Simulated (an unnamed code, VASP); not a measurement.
# Cross-check of B26P26S (V_B-S_P) between VASP and the unnamed code, part 2 of 2

One calculation is typed for both programs; each brings its own data sets. How far apart do they land? The structure shown is the start of the unnamed-code relaxation below; VASP solves that cell, so the two are compared at the walk's first step.

VASP 6.6.1 and the unnamed code.

So far: The starting structure; the unnamed code: relaxation, r2SCAN.

## 3. VASP: single point, r2SCAN, start cell

Level of this step: r2SCAN, spin-polarised from a ferromagnetic start; plane waves and PAW (B, P, S) (VASP).

The same cell, functional and mesh now go to VASP, with its own data sets.

Lines of VASP's logs that name or quote its potential files are left out.

Input file INCAR:

```
SYSTEM = B26P26S
PREC = Accurate
ENCUT = 460
EDIFF = 1E-06
NELM = 200
ISMEAR = 0
SIGMA = 0.01
LREAL = Auto
ALGO = Normal
METAGGA = R2SCAN
LASPH = .TRUE.
NELECT = 213
NBANDS = 144
ISPIN = 2
MAGMOM = -0 0 0 -0 0 0 -0 -0 -0 0 0 -0 -0 -0 0.01 -0 0 0 0.01 -0 0.01 0 0.01 -0 0.01 0.01 0.01 0.01 0 0 0 0 0 0.01 0 0.01 0.09 0 0.11 0 0.02 0.01 0 0 0.03 0 0 0 0 0 0 -0 0.03
LORBIT = 11
LWAVE = .FALSE.
LCHARG = .FALSE.
ISIF = 2
ISYM = 0
NUPDOWN = 1
GGA_COMPAT = .FALSE.
LMIXTAU = .TRUE.
KPAR = 4
```

Input file POSCAR:

```
B26P26S
1.0
    0.0000000000      6.8045562257      6.8045562257
    6.8045562257      0.0000000000      6.8045562257
    6.8045562257      6.8045562257      0.0000000000
B P S
26 26 1
Direct
    0.9966462912      0.0011224097      0.9966999317
    0.0048964986      0.0020902906      0.3290523916
    0.0038140621      0.0035292529      0.6628768799
    0.0008733119      0.3389631041      0.9963057841
    0.9975326826      0.3396443388      0.3308239252
    0.9988847179      0.3290620175      0.6725220350
    0.0007058506      0.6634513479      0.0057273390
    0.0016875458      0.6603434303      0.3351943792
    0.0051458903      0.6614934686      0.6660677566
    0.3339409544      0.9938489743      0.0032322461
    0.3381950892      0.9999781764      0.3278602492
    0.3386857899      0.9954056519      0.6676926973
    0.3318675642      0.3280330746      0.0027258941
    0.3362217791      0.3282070022      0.3373563130
    0.3338022238      0.3372738683      0.6606854071
    0.3386126036      0.6680814074      0.9957264664
    0.3359037569      0.6635402589      0.3379390108
    0.3354727956      0.6616467482      0.6712745620
    0.6710636004      0.0026305904      0.9977207919
    0.6619439756      0.9978473247      0.3354634636
    0.6729616669      0.9974122486      0.6641816674
    0.6633423768      0.3371901743      0.0034703953
    0.6719632917      0.3307425092      0.3291906078
    0.6687338379      0.6677500853      0.0030929276
    0.6727872249      0.6662477830      0.3302561439
    0.6686787278      0.6711654439      0.6613484922
    0.2559180852      0.2460399980      0.2481929672
    0.2556981590      0.2483158995      0.5836318150
    0.2495859309      0.2483564606      0.9226453999
    0.2563425802      0.5807355203      0.2481780507
    0.2497381084      0.5877242935      0.5776550108
    0.2501173396      0.5891382725      0.9148770755
    0.2553407515      0.9126138861      0.2473292077
    0.2541273733      0.9137812656      0.5864447096
    0.2515854735      0.9195095598      0.9185507905
    0.5887222277      0.2489894188      0.2451324443
    0.5879661167      0.2515966425      0.9158517166
    0.5813400417      0.5825235134      0.2466351874
    0.5874865851      0.5852661611      0.5775987985
    0.5864427257      0.5875137727      0.9126485687
    0.5894724604      0.9135360623      0.2475011513
    0.5781958249      0.9213072524      0.5818583709
    0.5832060708      0.9110943160      0.9213443599
    0.9164439668      0.2560610042      0.2473678583
    0.9107208897      0.2540995243      0.5840012733
    0.9218911259      0.2506353013      0.9116006679
    0.9153140621      0.5876039329      0.2523925063
    0.9147492935      0.5836968449      0.5890588404
    0.9221290547      0.5808904900      0.9177674183
    0.9224494283      0.9156445760      0.2455976473
    0.9175923885      0.9149825196      0.5787119497
    0.9195272686      0.9198508753      0.9106945103
    0.5777146767      0.2546812669      0.5836148410
```

Input file KPOINTS:

```
Points of the shifted mesh
8
Reciprocal
 0.2500000000  0.2500000000  0.2500000000 1
 0.2500000000  0.2500000000  0.7500000000 1
 0.2500000000  0.7500000000  0.2500000000 1
 0.2500000000  0.7500000000  0.7500000000 1
 0.7500000000  0.2500000000  0.2500000000 1
 0.7500000000  0.2500000000  0.7500000000 1
 0.7500000000  0.7500000000  0.2500000000 1
 0.7500000000  0.7500000000  0.7500000000 1
```

The projector-augmented-wave data sets are B, P and S (PBE family, release 64).

Run with:

```
$ mpirun -np 8 vasp_std
```

Numbers of over 12 decimals in the logs are rounded to 6 here.

Log:

```text
[banner, memory and clock lines left out]
running    8 mpi-ranks, on    1 nodes
[...]
|                                                                             |
|           W    W    AA    RRRRR   N    N  II  N    N   GGGG   !!!           |
|           W    W   A  A   R    R  NN   N  II  NN   N  G    G  !!!           |
|           W    W  A    A  R    R  N N  N  II  N N  N  G       !!!           |
|           W WW W  AAAAAA  RRRRR   N  N N  II  N  N N  G  GGG   !            |
|           WW  WW  A    A  R   R   N   NN  II  N   NN  G    G                |
|           W    W  A    A  R    R  N    N  II  N    N   GGGG   !!!           |
|                                                                             |
|     For optimal performance we recommend to set                             |
|       NCORE = 2 up to number-of-cores-per-socket                            |
|     NCORE specifies how many cores store one orbital (NPAR=cpu/NCORE).      |
|     This setting can greatly improve the performance of VASP for DFT.       |
[...]
DAV:   5    -0.511061883451E+03   -0.40868E-01   -0.40766E-01  5728   0.129E+00BRMIX: very serious problems
 the old and the new charge density differ
 old charge density:   214.00000 new  213.00000
BRMIX: very serious problems
 the old and the new charge density differ
 old charge density:   214.00000 new  213.00000
BRMIX: very serious problems
 the old and the new charge density differ
 old charge density:   214.00000 new  213.00000
BRMIX: very serious problems
 the old and the new charge density differ
 old charge density:   214.00000 new  213.00000
    0.413E+01
DAV:   6    -0.482371720354E+03    0.28690E+02   -0.28593E+01  5208   0.118E+01    0.250E+01
DAV:   7    -0.455221761315E+03    0.27150E+02   -0.78234E+00  5784   0.655E+00    0.648E+00
DAV:   8    -0.460362863632E+03   -0.51411E+01   -0.92259E+00  5080   0.755E+00    0.302E+00
DAV:   9    -0.461618099609E+03   -0.12552E+01   -0.11507E+00  5192   0.317E+00    0.189E+00
[...]
DAV:  18    -0.461627637389E+03   -0.49760E-05   -0.46075E-06  4904   0.642E-03    0.537E-03
DAV:  19    -0.461627639533E+03   -0.21441E-05   -0.93522E-07  3096   0.324E-03    0.341E-03
DAV:  20    -0.461627639982E+03   -0.44833E-06   -0.24272E-07  2872   0.146E-03
   1 F= -.46162764E+03 E0= -.46162764E+03  d E =-.562194E-15  mag=     1.0000
```

Parts of OUTCAR (step 3):

```text
  FREE ENERGIE OF THE ION-ELECTRON SYSTEM (eV)
  ---------------------------------------------------
  free  energy   TOTEN  =      -461.6276399816 eV

  energy  without entropy=     -461.6276399816  energy(sigma->0) =     -461.62763998

 magnetization (x)
# of ion       s       p       d       tot
------------------------------------------
    1        0.000   0.000   0.000   0.000
    2        0.000   0.001   0.000   0.001
    3        0.003   0.003   0.000   0.005
    4        0.000  -0.000   0.000   0.000
    5        0.003   0.002   0.000   0.005
    6        0.000   0.001   0.000   0.001
    7        0.000  -0.002   0.000  -0.002
    8       -0.000  -0.000   0.000  -0.000
    9        0.000   0.000   0.000   0.001
   10       -0.000   0.000   0.000   0.000
   11       -0.000  -0.001   0.000  -0.001
   12       -0.000  -0.001   0.000  -0.001
   13        0.001  -0.002   0.000  -0.001
[...]
--------------------------------------------------
tot          0.092   0.491   0.000   0.583

[... 1 further part left out ...]
```

The cell is charged against a uniform background. The PAW data sets were made with PBE, which is usual practice but a small mismatch for other functionals.

## 4. Comparison

Known differences besides the potentials themselves: VASP starts from the moments at which the unnamed code ended; VASP keeps PBE cores, the unnamed code makes them for the functional; fixed occupations in the unnamed code, narrow Gaussian smearing in VASP; the cutoff is 500 eV in the unnamed code and 460 eV in VASP (PREC = Accurate, projectors in real space). Total energies have different zeros and are not compared.

Forces on 10 of the 53 atoms, those with the largest forces and the largest differences (eV/Å; atoms numbered as in POSCAR):

| atom | unnamed code x, y, z | VASP x, y, z |
| --- | --- | --- |
| B3 | -0.101, -0.640, -0.898 | -0.162, -0.608, -0.883 |
| B13 | 0.261, -0.214, 1.731 | 0.218, -0.249, 1.762 |
| B22 | -1.261, -0.366, 0.956 | -1.263, -0.370, 0.962 |
| P27 | 0.924, 0.225, -0.201 | 0.965, 0.268, -0.230 |
| P31 | 0.342, 1.438, -0.303 | 0.330, 1.435, -0.308 |
| P32 | -0.404, 0.972, -1.118 | -0.386, 0.963, -1.124 |
| P38 | 0.550, 1.466, 0.445 | 0.552, 1.472, 0.451 |
| P43 | 0.362, -0.452, 1.511 | 0.361, -0.453, 1.511 |
| P45 | -0.015, 0.876, 0.829 | 0.056, 0.923, 0.824 |
| P46 | 1.196, 0.400, -1.069 | 1.209, 0.400, -1.067 |

The forces differ by 18 meV/Å r.m.s., which is 2.7 % of the r.m.s. force of 0.666 eV/Å (both taken over all components). Moments aren't recorded for both runs of this pair, so they may hold unlike magnetic states. The cell carries a charge of +1 e against a uniform background, so its pressure also hangs on how the neutralising background is counted, and in a defect's cell a gap may be the spacing between its levels.

## 5. Results

```json
{
 "r.m.s. force difference (single point, r2SCAN, start cell)": "2.7 % of the r.m.s. force"
}
```

In words: The r.m.s. force difference is 2.7 % of the r.m.s. force (single point, r2SCAN, start cell), within the 3 % picked in this series as the mark of a large difference. How closely two codes agree says nothing of how well the functional describes the real material.

[Lines on the potential files, build, host, timing and source positions are cut from VASP's logs without a mark.]

[Logs are printed without paths, hosts, clocks, repeated set-up lines and the standing remarks that a program may print on its own settings, such as how far it seeks lower states.]

[Hosts, paths, dates, database ids (printed as entryN), source tags and the programs' standing remarks are cut or masked in the printed files.]

[VASP runs that did not converge can be left out without a line of their own.]
